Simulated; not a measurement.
**Gd: the effect of functional**

Crystal: Gd.

```
Gd
1.0
    -2.02500    2.02500    2.02500
     2.02500   -2.02500    2.02500
     2.02500    2.02500   -2.02500
Gd
1
Cartesian
  0.0000 0.0000 0.0000
```

This isn't the form of Gd at room conditions, which is hcp.

Alike in all runs:

- Program: an electronic-structure code
- Task: band structure
- Potentials or basis: all-electron LAPW, scalar-relativistic
- Cutoff: 163 eV (chosen from the basis error)
- Basis error allowed: 0.001 eV/atom
- k mesh: 9 × 9 × 9
- Occupations: fermi-dirac, width 0.05 eV
- Spin: collinear spin, ferromagnetic start
- Starting moments: [7.0] μB

| functional | pressure (GPa) | moment (μB) |
| --- | --- | --- |
| PBEsol | -2.3 | 7.60 |
| LDA | ? | ? |
| r2SCAN | 0.4 | 7.99 |

Task: What does the run with functional LDA give?

Result: Pressure -4.2 GPa; moment 7.53 μB.

Caveats: an open f shell can end in a state above the lowest.

Time and hardware: 3 timed runs behind this took 6.5 to 15 s of wall time each, on 2 threads of Intel Xeon Platinum 8488C (Sapphire Rapids). The hosts were shared, and the program was a development build.
